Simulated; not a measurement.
Something may be wrong with this calculation of NbRu3.

File input.yaml:

```yaml
crystal:
  lattice:
    - [5.2441042, 0.0, 0.0]
    - [-2.6220521, 4.54152746, 0.0]
    - [0.0, 0.0, 17.0326059]
  atoms:
    - { symbol: Ru, position: [0.3333333333, 0.6666666667, 0.235094] }
    - { symbol: Ru, position: [0.3333333333, 0.6666666667, 0.764906] }
    - { symbol: Ru, position: [0.0, 0.0, 0.0] }
    - { symbol: Nb, position: [0.0, 0.0, 0.5] }
hamiltonian:
  xc: pbesol
  pseudopotentials: { kind: paw }
kpoints:
  mp_grid: { grid: [11, 11, 3] }
scf:
  occupations: { method: fermi_dirac, width: 0.05 }
  max_iter: 75
output:
  forces: true
  stress: true
  eigenvalues: true
relax:
  f_tol: 0.01
  max_steps: 40
  cell: { stress_tol: 0.05 }
```

Potentials or basis: built-in PAW.

Launch:

```bash
$ dft run input.yaml --threads 2 --pin off --max-ram 5632MiB --backend cpu --events-out ev --progress --plain --runs-dir out
```

Output:

```text
Warning: RAYON_NUM_THREADS=2 ignored (pool sized by the plan → 2); use --threads N
The last accepted step is kept in <dir> (removed where the run ends without a failure and the disk answers)
band count auto-derived: 41, from the close of a first SCF at 37 (N_el = 61.0; filled up to band 31; 37 by the electrons, moments and atoms)
Engine: dft, aarch64-unknown-linux-gnu
Pseudopotentials: kind: paw
Pseudopotential: Ru, paw, valence charge 16, recommended cutoff 420 eV (normal), Ru.paw
Pseudopotential: Nb, paw, valence charge 13, recommended cutoff 420 eV (normal), Nb.paw
Functional definition: PBEsol
  exchange = pbesol_x
[... 48 lines left out ...]
SCF iter  30: F=—  HF=-21909.362467 eV  |F-HF|=—  |Δ(HF+E_count)|=   9.10e-8  Δρ=2.41e-5  dr2=1.10e-6  ethr=5.09e-11  ⟨swp⟩=2.2  Hψ=2363  notcnv=0
iter 31 did not close the SCF: its close was put off for the readings that it lacked (scf_convergence_deferred on its scf_iter line)
SCF iter  31: F=-21909.362467 eV  HF=-21909.362467 eV  |F-HF|=4.49e-9  |Δ(HF+E_count)|=   8.40e-8  Δρ=2.44e-6  dr2=1.64e-8  ethr=5.09e-11  ⟨swp⟩=2.0  Hψ=2275  notcnv=0
SCF iter  32: F=-21909.362467 eV  HF=-21909.362467 eV  |F-HF|=7.86e-10  |Δ(HF+E_count)|=   9.95e-9  Δρ=9.19e-7  dr2=5.16e-9  ethr=2.69e-11  ⟨swp⟩=2.3  Hψ=3205  notcnv=0
SCF 1, on 37 bands, converged in 32 iterations: F = -21909.362467 eV; the run's SCF on all bands comes behind
  greatest PAW one-centre occupation: 1.000 electrons in one spin orbital (limit 2), on the Ru atom at site 1 (counted from 0), in its partial waves of l = 0
Bands: 41, of which v1, the nominal top of the filled ones, is band 31 counted from 1 (30 counted from 0)
Initial density: handed on by an earlier stage of this run
iter 1 solved again at ethr=2.59e-6 eV; its pass at ethr=3.10e-3 eV (dr2=1.58e-3 eV) is discarded
SCF iter   1: F=—  HF=-21909.364483 eV  |F-HF|=—  |Δ(HF+E_count)|=         —  Δρ=5.50e-4  dr2=8.01e-3  ethr=2.59e-6  ⟨swp⟩=2.2  Hψ=7078  notcnv=0
eigensolver tolerance schedule calibrated: the retry pair's looser diagonalisation under-reported the residual by θ = 0.80 (0.26/decade); ethr = c·dr2/N_el runs at the constant in force after the calibration composes with the one it found (an armed cap, an earlier calibration), c = 1.5e-2
preconditioner: auto → LDOS  [metal: Δε(μ)=0.001 eV  Ē_g=0.668 eV  σ=0.050 eV  W_gap=0.00  n_scr=52 (ndim 8)  ℏωp=9.9 eV  f_vac=0.238  D(μ)=98.02/eV (n_scr^D=2002)  β→1.0]
SCF iter   2: F=—  HF=-21909.364489 eV  |F-HF|=—  |Δ(HF+E_count)|=   6.65e-6  Δρ=3.32e-4  dr2=4.01e-4  ethr=1.93e-6  ⟨swp⟩=1.0  Hψ=1312  notcnv=0
```

**Question.** How did it end, and where is the flaw?

**Answer.** The calculation hadn't finished when its time ran out. The input holds a flaw that was put in on purpose: a lattice typed in bohr (crystal.lattice = [[5.2441042, 0.0, 0.0], [-2.6220521, 4.54152746, 0.0], [0.0, 0.0, 17.0326059]]).

Run time: the PBEsol cell relaxation behind this (4 atoms in its input) was stopped at its time limit after 70 s of wall time on 2 threads of Arm Neoverse V1, with a peak memory of 0.77 GiB. The host was shared, so the time is rough. The program was a development build.
